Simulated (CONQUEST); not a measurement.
# Zr3Au (Pm-3n) in CONQUEST: reference runs

How does Zr3Au come out in PBE? The cell is run as given and disturbed.

Program: CONQUEST 1.3. These are calculated values, not measurements. Logs are shortened: lines on timing, memory, paths and dates and some standing lists are left out, and cuts for length are marked.

**1. The structure**

Symmetry: Pm-3n, No. 223, cubic system. Conventional cell: a = 5.486 Å, b = 5.486 Å, c = 5.486 Å, α = 90.00°, β = 90.00°, γ = 90.00°. Around Au (site symmetry m-3) lie 12 Zr at 3.07 Å. Zr (site symmetry -4m2) has 2 Zr at 2.74 Å and 4 Au at 3.07 Å as nearest neighbours.

**2. Single point, PBE**

Conquest_input

```
IO.Title Zr3Au
IO.Coordinates coords.dat
IO.FractionalAtomicCoords T
IO.Iprint 2
IO.Iprint_init 1
General.NumberOfSpecies 2
General.PseudopotentialType hamann
AtomMove.TypeOfRun static
AtomMove.FullStress T
Grid.GridCutoff 120
DM.SolutionMethod diagon
Diag.MPMesh T
Diag.GammaCentred T
Diag.MPMeshX 5
Diag.MPMeshY 5
Diag.MPMeshZ 5
Diag.kT 0.00183747
minE.SCTolerance 1e-6
SC.MaxIters 100
IO.AtomChargeOutput T
IO.DumpChargeDensity T
IO.DumpESPot T
%block ChemicalSpeciesLabel
1 196.970 Au
2 91.220 Zr
%endblock
```

coords.dat

```
   10.3670375197     0.0000000000     0.0000000000
    0.0000000000    10.3670375197     0.0000000000
    0.0000000000     0.0000000000    10.3670375197
8
  0.5000000000   0.5000000000   0.5000000000 1 T T T
  0.0000000000   0.0000000000   0.0000000000 1 T T T
  0.2500000000   0.5000000000   0.0000000000 2 T T T
  0.7500000000   0.5000000000   0.0000000000 2 T T T
  0.0000000000   0.2500000000   0.5000000000 2 T T T
  0.5000000000   0.0000000000   0.2500000000 2 T T T
  0.0000000000   0.7500000000   0.5000000000 2 T T T
  0.5000000000   0.0000000000   0.7500000000 2 T T T
```

Potentials or basis: PseudoDojo NC PBE, DZP, grid cutoff 120 Ha.

Launch:

```sh
$ OMP_NUM_THREADS=1 Conquest
```

The log of the run:

```text
Simulation cell dimensions:    10.3670 a0 x    10.3670 a0 x    10.3670 a0

      Atomic coordinates (a0)
         Atom         X         Y         Z  Species
            1    5.1835    5.1835    5.1835        1
            2    0.0000    0.0000    0.0000        1
            3    2.5918    5.1835    0.0000        2
            4    7.7753    5.1835    0.0000        2
            5    0.0000    2.5918    5.1835        2
            6    5.1835    0.0000    2.5918        2
            7    0.0000    7.7753    5.1835        2
            8    5.1835    0.0000    7.7753        2

         Monkhorst-Pack mesh:   5 x   5 x   5 gamma-centred
        This calculation includes non-local pseudopotentials,
         with a maximum core radius of      8.21534024

    Job title: Zr3Au
    Job to be run: static calculation

[... 5 lines left out ...]
      Using Fermi-Dirac smearing

    Integration grid size:     60 x   60 x   60

    Integration grid spacing:  0.173 a0 x 0.173 a0 x 0.173 a0

    Number of species:  2
    --------------------------------------------------------
    |   #  mass (au)  Charge (e)  SF Rad (a0)  NSF  Label  |
    --------------------------------------------------------
    |   1    196.970      19.000        7.430   19  Au     |
    |   2     91.220      12.000        8.466   19  Zr     |
    --------------------------------------------------------
          SCF tolerance:                 0.00000100
          SCF iterations:               100

    The functional used will be GGA PBE96

           radial cut-off to be used is taken to be max PAO cut-off radius for this species:    7.115108

           greatest ang. mom. for making density from PAOs:  2

           radial cut-off to be used is taken to be max PAO cut-off radius for this species:    8.215340

           greatest ang. mom. for making density from PAOs:  2
    Minimum blocs/proc is     3375. Maximum blocs/proc is     3375
    set_atom_dens: In set_atomic_density, electrons :     110.000000000000
 matrix_size & matrix_size_padH =          152         152

    Screened ion int: energy:    -451.605888046024 Ha

    new_SC_potl: Starting.  Tolerance:  0.10000E-05

    PulayMixSC: Starting Pulay mixing, A_up =  0.500 A_dn =  0.500
    PulayMixSC: Spin non-polarised calculation.
          Harris-Foulkes Energy            :      -600.385879693530796 Ha
          GroundState Energy (E-(1/2)TS)   :      -600.386977706732409 Ha
          Free Energy (E-TS)               :      -600.388075719933909 Ha
          DFT Total Energy                 :      -599.041278557230498 Ha
          Total number of electrons        :       110.000000000001478
    PulayMixSC: Pulay iteration     1 residual:              0.38437E-02
          Harris-Foulkes Energy            :      -600.629212463596332 Ha
          GroundState Energy (E-(1/2)TS)   :      -600.630557537343861 Ha
          Free Energy (E-TS)               :      -600.631902611091391 Ha
          DFT Total Energy                 :      -599.147250192946785 Ha
          Total number of electrons        :       110.000102633189897
    PulayMixSC: Pulay iteration     2 residual:              0.33876E-02
          Harris-Foulkes Energy            :      -600.151935911829810 Ha
          GroundState Energy (E-(1/2)TS)   :      -600.153230602723852 Ha
          Free Energy (E-TS)               :      -600.154525293617894 Ha
          DFT Total Energy                 :      -600.114021825824011 Ha
          Total number of electrons        :       110.000124619777594
    PulayMixSC: Pulay iteration     3 residual:              0.59815E-03
          Harris-Foulkes Energy            :      -600.142737995634775 Ha
          GroundState Energy (E-(1/2)TS)   :      -600.143979566162102 Ha
          Free Energy (E-TS)               :      -600.145221136689315 Ha
          DFT Total Energy                 :      -600.138008378772383 Ha
          Total number of electrons        :       110.000168383989447
    PulayMixSC: Pulay iteration     4 residual:              0.23584E-03
          Harris-Foulkes Energy            :      -600.141543562350535 Ha
          GroundState Energy (E-(1/2)TS)   :      -600.142830713835338 Ha
          Free Energy (E-TS)               :      -600.144117865320254 Ha
          DFT Total Energy                 :      -600.141535662736942 Ha
          Total number of electrons        :       110.000192844743523
    PulayMixSC: Pulay iteration     5 residual:              0.26730E-04
          Harris-Foulkes Energy            :      -600.141544656256883 Ha
          GroundState Energy (E-(1/2)TS)   :      -600.142831283264172 Ha
          Free Energy (E-TS)               :      -600.144117910271461 Ha
          DFT Total Energy                 :      -600.141528759437278 Ha
          Total number of electrons        :       110.000202562684365
    PulayMixSC: Pulay iteration     6 residual:              0.11285E-04
          Harris-Foulkes Energy            :      -600.141545010613413 Ha
          GroundState Energy (E-(1/2)TS)   :      -600.142829798844900 Ha
          Free Energy (E-TS)               :      -600.144114587076274 Ha
          DFT Total Energy                 :      -600.141543555975659 Ha
          Total number of electrons        :       110.000202323999019
    PulayMixSC: Pulay iteration     7 residual:              0.36869E-05
          Harris-Foulkes Energy            :      -600.141544296646316 Ha
          GroundState Energy (E-(1/2)TS)   :      -600.142829578285955 Ha
          Free Energy (E-TS)               :      -600.144114859925594 Ha
          DFT Total Energy                 :      -600.141544293187962 Ha
          Total number of electrons        :       110.000201914078957
    PulayMixSC: Pulay iteration     8 residual:              0.28384E-06
    PulayMixSC: Reached SCF tolerance of  0.28384E-06 after      8 iterations
      | Number of electrons      =       110.000202
      |* band energy as 2Tr[K.H] =      -128.924371837506555 Ha
      |  screened ion-ion energy =      -451.605888046024006 Ha
      |  Ha correction           =         5.407198776419929 Ha
      |  XC correction           =       -25.018454989281484 Ha
      | GS Energy as E-(1/2)TS   =      -600.142829578285955 Ha
      | Free Energy as E-TS      =      -600.144114859925594 Ha
      |* Harris-Foulkes energy   =      -600.141544296646316 Ha
      |* DFT total energy        =      -600.141544293187962 Ha
      |  estimated accuracy      =        -0.000000003458354 Ha

    force: Forces on atoms (Ha/a0)
    force:  Atom   X              Y              Z
    force:     1   0.0000000000   0.0000000000  -0.0000000000
    force:     2  -0.0000000000  -0.0000000000   0.0000000000
    force:     3  -0.0000000000   0.0000000000   0.0000000000
    force:     4   0.0000000000   0.0000000000   0.0000000000
    force:     5  -0.0000000000   0.0000000000  -0.0000000000
    force:     6   0.0000000000  -0.0000000000   0.0000000000
    force:     7  -0.0000000000  -0.0000000000  -0.0000000000
    force:     8   0.0000000000  -0.0000000000  -0.0000000000

    force: Maximum force :        0.00000000(Ha/a0) on atom         3 in x direction
    force: Force Residual:        0.00000000 Ha/a0
    force: Total stress:         -3.38334939     0.00000000     0.00000000 GPa
                             0.00000000    -3.38334939     0.00000000
                             0.00000000     0.00000000    -3.38334939
    force: Average pressure:      3.38334939 GPa

    force: Finished force
    get_E_and_F: Change in energy during last step of electronic optimisation:  0.71397E-06

    BIBLIOGRAPHY: Please consider citing the following references in the conquest.bib file

    CONQUEST:         Bowler2002pt, Miyazaki2004, Nakata2020
    Basis:            Bowler2019
    DM:               Bowler:2006xr
    Pseudopotentials: Hamann2013, Bowler2019
    XC functional:    Perdew1996
```

It took 2.9 min on 1 thread of Intel Xeon Platinum 8488C (Sapphire Rapids), shared host; peak memory 2.5 GiB.

Results:

```
Free energy            : -16330.7533 eV
Pressure               : 3.4 GPa
Band gap on the k mesh : none (metal or under the smearing width)
Mulliken charges       : Au -0.49; Zr +0.16 e
```

Caveat: Mulliken charges move with the basis; the basis of atomic orbitals isn't converged, which shifts pressures, moduli and gaps. Spin-orbit coupling is left out, which matters for the levels of Au.

**3. Single point, PBE (atoms moved at random, drawn with an rms of 0.05 Å)**

Conquest_input, as its differences from that of step 2:

```diff
@@ -20,4 +20,2 @@
 IO.AtomChargeOutput T
-IO.DumpChargeDensity T
-IO.DumpESPot T
 %block ChemicalSpeciesLabel
```

coords.dat

```
   10.3670375197     0.0000000000     0.0000000000
    0.0000000000    10.3670375197     0.0000000000
    0.0000000000     0.0000000000    10.3670375197
8
  0.5121440000   0.5023230000   0.4978830000 1 T T T
  0.0049120000   0.9965760000   0.0041240000 1 T T T
  0.2525440000   0.5099900000   0.9998920000 2 T T T
  0.7510900000   0.4903580000   0.0002280000 2 T T T
  0.0100940000   0.2548940000   0.5023460000 2 T T T
  0.4960690000   0.9985760000   0.2510870000 2 T T T
  0.9974730000   0.7557110000   0.4990300000 2 T T T
  0.5008270000   0.9972750000   0.7531780000 2 T T T
```

Potentials or basis: PseudoDojo NC PBE, DZP, grid cutoff 120 Ha.

Launch:

```sh
$ OMP_NUM_THREADS=1 Conquest
```

It took 4 min on 1 thread of Intel Xeon Platinum 8488C (Sapphire Rapids), shared host; peak memory 2.6 GiB.

It converged, with:

```
Free energy            : -16330.7011 eV
Pressure               : 3.5 GPa
Largest force          : 0.450 eV/Å
Band gap on the k mesh : none (metal or under the smearing width)
Mulliken charges       : Au -0.49; Zr +0.16, +0.17 e
```

Forces in eV/Å, atoms in the order of the input:
```
Au  -0.324 -0.103  0.105
Au  -0.203  0.189 -0.132
Zr  -0.051 -0.447  0.007
Zr   0.161  0.285 -0.020
Zr  -0.216 -0.008 -0.015
Zr   0.273  0.091  0.117
Zr   0.235 -0.136  0.092
Zr   0.117  0.134 -0.151
```

Stress tensor (GPa, compression positive):
```
 3.47  0.06 -0.05
 0.06  3.44  0.03
-0.05  0.03  3.44
```

Levels at points of the mesh, in eV from the Fermi level:
| k point | band 52 | band 53 | band 54 | band 55 | band 56 | band 57 | band 58 | band 59 |
| --- | --- | --- | --- | --- | --- | --- | --- | --- |
| (0.00, 0.00, 0.00) | -1.18 | -1.17 | -0.57 | -0.56 | -0.55 | -0.54 | 0.94 | 0.98 |

Caveat: Mulliken charges move with the basis; the basis of atomic orbitals isn't converged, which shifts pressures, moduli and gaps. The run has no spin-orbit coupling, so splittings on Au are missing.
